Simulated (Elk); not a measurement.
A run of Elk 11.2.3 (patched build) is set up as follows.

elk.in

```
tasks
  0
  21
  10

xctype
  22

rgkmax
  8.0

gmaxvr
  14.0

lmaxapw
  9

lmaxo
  8

nrmtscf
  1.5

nempty
  12

epspot
  1e-06

epsengy
  1e-05

maxscl
  120

stype
  3

swidth
  0.001837466

spinpol
  .true.

reducebf
  0.5

wplot
  200 100 1
  -0.6 0.5

plot1d
  10 80
  0.0 0.0 0.0
  0.5 0.0 0.5
  0.5 0.25 0.75
  0.375 0.375 0.75
  0.0 0.0 0.0
  0.5 0.5 0.5
  0.625 0.25 0.625
  0.5 0.25 0.75
  0.5 0.5 0.5
  0.375 0.375 0.75

sppath
  './'

avec
  0.00000000000 5.21186465172 5.21186465172
  5.21186465172 0.00000000000 5.21186465172
  5.21186465172 5.21186465172 0.00000000000

atoms
  2
  'Tb.in'
  1
  0.0000000000 0.0000000000 0.0000000000   0.000 0.000 6.000
  'S.in'
  1
  0.5000000000 0.5000000000 0.5000000000   0.000 0.000 0.000

ngridk
  5 5 5
```

File Tb.in:

```
 'Tb'                                       : spsymb
 'terbium'                                  : spname
  -65.0000                                  : spzn
   289703.1725                              : spmass
  0.248069E-06    2.7300    54.8918    700    : rminsp, rmt, rmaxsp, nrmt
  20                                        : nstsp
   1   0   1   2.00000  T                   : nsp, lsp, ksp, occsp, spcore
   2   0   1   2.00000  T
   2   1   1   2.00000  T
   2   1   2   4.00000  T
   3   0   1   2.00000  T
   3   1   1   2.00000  T
   3   1   2   4.00000  T
   3   2   2   4.00000  T
   3   2   3   6.00000  T
   4   0   1   2.00000  T
   4   1   1   2.00000  T
   4   1   2   4.00000  T
   4   2   2   4.00000  T
   4   2   3   6.00000  T
   4   3   3   5.00000  F
   4   3   4   4.00000  F
   5   0   1   2.00000  F
   5   1   1   2.00000  F
   5   1   2   4.00000  F
   6   0   1   2.00000  F
   1                                        : apword
    0.1500   0  F                           : apwe0, apwdm, apwve
   0                                        : nlx
   7                                        : nlorb
   0   2                                    : lorbl, lorbord
    0.1500   0  F                           : lorbe0, lorbdm, lorbve
    0.1500   1  F
   1   2                                    : lorbl, lorbord
    0.1500   0  F                           : lorbe0, lorbdm, lorbve
    0.1500   1  F
   2   2                                    : lorbl, lorbord
    0.1500   0  F                           : lorbe0, lorbdm, lorbve
    0.1500   1  F
   3   2                                    : lorbl, lorbord
    0.1500   0  F                           : lorbe0, lorbdm, lorbve
    0.1500   1  F
   3   2                                    : lorbl, lorbord
    0.1500   0  F                           : lorbe0, lorbdm, lorbve
   -0.1036   0  T
   0   2                                    : lorbl, lorbord
    0.1500   0  F                           : lorbe0, lorbdm, lorbve
   -1.7464   0  T
   1   2                                    : lorbl, lorbord
    0.1500   0  F                           : lorbe0, lorbdm, lorbve
   -0.8687   0  T
```

File S.in:

```
 'S'                                        : spsymb
 'sulphur'                                  : spname
  -16.0000                                  : spzn
   58450.91931                              : spmass
  0.500000E-06    2.1500    35.5775    400    : rminsp, rmt, rmaxsp, nrmt
   7                                        : nstsp
   1   0   1   2.00000  T                   : nsp, lsp, ksp, occsp, spcore
   2   0   1   2.00000  T
   2   1   1   2.00000  T
   2   1   2   4.00000  T
   3   0   1   2.00000  F
   3   1   1   2.00000  F
   3   1   2   2.00000  F
   1                                        : apword
    0.1500   0  F                           : apwe0, apwdm, apwve
   0                                        : nlx
  4    : nlorb
   0   2                                    : lorbl, lorbord
    0.1500   0  F                           : lorbe0, lorbdm, lorbve
    0.1500   1  F
   1   2                                    : lorbl, lorbord
    0.1500   0  F                           : lorbe0, lorbdm, lorbve
    0.1500   1  F
   0   2                                    : lorbl, lorbord
    0.1500   0  F                           : lorbe0, lorbdm, lorbve
   -0.6346   0  T
   2   2
    0.3000   0  F
    0.3000   1  F
```

Potentials or basis: APW+lo.

Command:

```bash
$ OMP_NUM_THREADS=2 elk
```

Estimate the band gap along the path.

none (metal or under the smearing width).

Estimate the density of states at the Fermi level.

9.47 states/eV per cell.

Estimate the site moments.

Tb +5.72; S -0.02 μB.

What does it give for the net moment?

5.71 μB per cell.

Levels at the corners of the path, in eV from the Fermi level:
Spin up:
```tsv
point	band 12	band 13	band 14	band 15	band 16	band 17	band 18	band 19
Γ	-3.80	-2.25	-2.25	-2.25	0.31	0.31	0.31	1.22
X	-3.96	-3.70	-2.94	-2.93	-1.91	2.59	3.53	4.82
W	-3.93	-3.90	-3.88	-3.70	1.48	1.48	3.37	4.26
K	-3.94	-3.91	-3.70	-3.60	-0.02	3.74	4.00	4.11
Γ	-3.80	-2.25	-2.25	-2.25	0.31	0.31	0.31	1.22
L	-3.97	-3.95	-3.93	-3.72	2.88	3.38	3.59	3.59
U	-3.95	-3.91	-3.70	-3.59	-0.02	3.74	4.00	4.11
W	-3.93	-3.90	-3.88	-3.70	1.48	1.48	3.37	4.26
L	-3.97	-3.95	-3.93	-3.72	2.88	3.38	3.59	3.59
K	-3.94	-3.91	-3.70	-3.60	-0.02	3.74	4.00	4.11
```
Spin down:
| point | band 7 | band 8 | band 9 | band 10 | band 11 | band 12 |
| --- | --- | --- | --- | --- | --- | --- |
| Γ | -3.17 | -3.16 | -0.21 | 0.47 | 0.49 | 0.50 |
| X | -3.54 | -3.54 | -1.62 | 0.01 | 0.04 | 0.17 |
| W | -4.37 | -4.37 | -0.09 | -0.08 | 0.01 | 0.11 |
| K | -4.50 | -4.13 | -0.39 | -0.01 | 0.02 | 0.11 |
| Γ | -3.17 | -3.16 | -0.21 | 0.47 | 0.49 | 0.50 |
| L | -4.71 | -4.71 | -0.19 | 0.05 | 0.06 | 0.08 |
| U | -4.50 | -4.13 | -0.39 | -0.03 | 0.04 | 0.11 |
| W | -4.37 | -4.37 | -0.09 | -0.08 | 0.01 | 0.11 |
| L | -4.71 | -4.71 | -0.19 | 0.05 | 0.06 | 0.08 |
| K | -4.50 | -4.13 | -0.39 | -0.01 | 0.02 | 0.11 |

Caveat: the k mesh is coarse (spacing up to 0.39 Å⁻¹), so the values aren't converged; no other magnetic states were tried; the magnetic or orbital state may not be the lowest; spin-orbit coupling is left out, which moves the levels of the heavy elements; without U or exact exchange the f levels are misplaced, which can close gaps and shift moments and volumes. The state reached can hang on the start; a lower one may exist.

Cost: the Elk run behind this (2 atoms in its input) needed 2 min of wall time on 2 threads of Arm Neoverse N1. The host was shared with other jobs, which can slow a run.
